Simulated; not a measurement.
# Spin spirals in VCo (Pm-3m)

```yaml
crystal:
  lattice:
    - [2.89043, 0.00000, 0.00000]
    - [0.00000, 2.89043, 0.00000]
    - [0.00000, 0.00000, 2.89043]
  atoms:
    - { symbol: V, position: [0.00000, 0.00000, 0.00000] }
    - { symbol: Co, position: [0.50000, 0.50000, 0.50000] }
```

Geometry: a structure from the Materials Project; nothing is relaxed.

Common settings: PBE, 12×12×12 k mesh, Fermi–Dirac smearing of 0.08 eV. PAW means the program on its default frozen-core files; LAPW is all-electron LAPW. Site moments are integrated in spheres about the atoms, whose radii differ between the methods. Start moments of the first PAW run (μB): V1 0.6, Co2 1.2.

Flat spirals without spin–orbit coupling: moments start in the xy plane and turn about z by q·R from cell to cell, and their directions inside a cell are free. q runs from Γ to X = (0.000, 0.500, 0.000) in reciprocal cell vectors. Energies count from each method's run at q = 0. Each q is a vector of the k mesh, and the mesh is shifted by q/2 where needed, so that both spin components are sampled on the same points as at q = 0. In the program a GGA is taken by the program's default for non-collinear spins.

Problem. Where along the line is the energy lowest?

Solution. q = 0 is the lowest point of the line, so the state at q = 0 is stable against these spirals.
```csv
fraction of Γ–X,|q| (1/Å),ΔF PAW (meV/cell),ΔF LAPW (meV/cell),"largest moment, PAW (μB)"
0.000,0.000,0.0,0.0,1.25
0.167,0.181,+2.4,–,1.25
0.333,0.362,+9.8,+10.2,1.25
0.500,0.543,+24.2,–,1.24
0.667,0.725,+43.4,–,1.24
0.833,0.906,+62.6,+64.2,1.24
1.000,1.087,+73.0,–,1.24
```

Problem. The line ends at half a reciprocal vector. Fit ΔF(f) = A₁(1 − cos πf) + A₂(1 − cos 2πf) to the PAW points, leaving out f = 0.500. What does it give?

Solution. A₁ = +35.8 and A₂ = -6.2 meV/cell, with a worst miss of 1.4 meV. At f = 0.500 the fit gives +23.5 meV against the computed +24.2. In a Heisenberg model A₁ and A₂ sum the couplings to the first and second lattice planes normal to q.

The runs typed with the search for lower states off end where their start leads. These are results for the start and cell typed. The real compound can order otherwise, in a larger cell, or not at all, since semilocal functionals at zero temperature often overstate magnetism.

Time and hardware: 10 timed runs behind this (inputs of 2 atoms) took 9.9 s to 2.6 min of wall time each (median 23 s), on 2 threads of AMD EPYC 9R45 (Zen 5). Launch command: `dft run input.yaml --threads 2 --pin off --max-ram 5120MiB --backend cpu --events-out ev --progress --plain --runs-dir out`. The hosts were shared, so the times are rough. The program was a development build.
